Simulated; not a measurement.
**Does In2GaAs3 in I-4m2 form from GaAs and InAs?**

Plane-wave DFT with scalar-relativistic PAW potentials, cutoff 420 eV, Γ-centred meshes chosen by cell and gap, Gaussian smearing with energies taken to zero width. Every cell was relaxed (cell and atoms) in a run of its own, within the symmetry of its start. Functional: PBEsol.

The ternary relaxed to I-4m2, 6 atoms in the computed cell, a = 4.195 Å, c = 17.917 Å; sites (symmetry × multiplicity) In 2mm. × 4, Ga -4m2 × 2, As -4m2 × 2 + 2mm. × 4.

Total energies hold large constants for each element; a whole number of eV per atom of each element is taken off below, which cancels in a balanced reaction.

| compound | lowest structure computed | structures tried | V (Å³/atom) | gap on mesh (eV) | E (eV per formula unit, common shift removed) |
| --- | --- | --- | --- | --- | --- |
| In2GaAs3 | I-4m2 | 1 | 26.28 | 0.00 | -2.4101 |
| GaAs | F-43m | 2 | 22.64 | 0.43 | -0.8589 |
| InAs | F-43m | 3 | 28.19 | 0.00 | -0.8285 |

Task: Balance the reaction and work out its energy at 0 K.

Result: The balance is GaAs + 2 InAs → In2GaAs3. ΔE = 0.106 eV per formula unit, 17.6 meV/atom, and the volume changes by -0.2 %. This form of the ternary lies above these binaries, so at 0 K it is at best metastable, by at least this much: a few tens of meV per atom are within reach of entropy at synthesis temperatures (k_BT is 86 meV at 1000 K), though mixing entropy favours a disordered solid solution, not this ordered cell. A lower form of a binary that wasn't tried would raise the value, and a lower form of the ternary would lower it.

Of two of the runs behind this (PBEsol cell relaxation; inputs of 2 atoms), the shorter needed 6.9 s of wall time and the longer 48 s, on 1 to 4 threads of Intel Xeon Platinum 8259CL (Skylake/Cascade Lake) or Intel Xeon at 2.7 GHz. Launch command of the longer: `dft run input.yaml --threads 1 --pin off --max-ram 2560MiB --backend cpu --events-out ev --progress --plain --runs-dir out`. The hosts were shared, so the times are rough. The program was a development build.
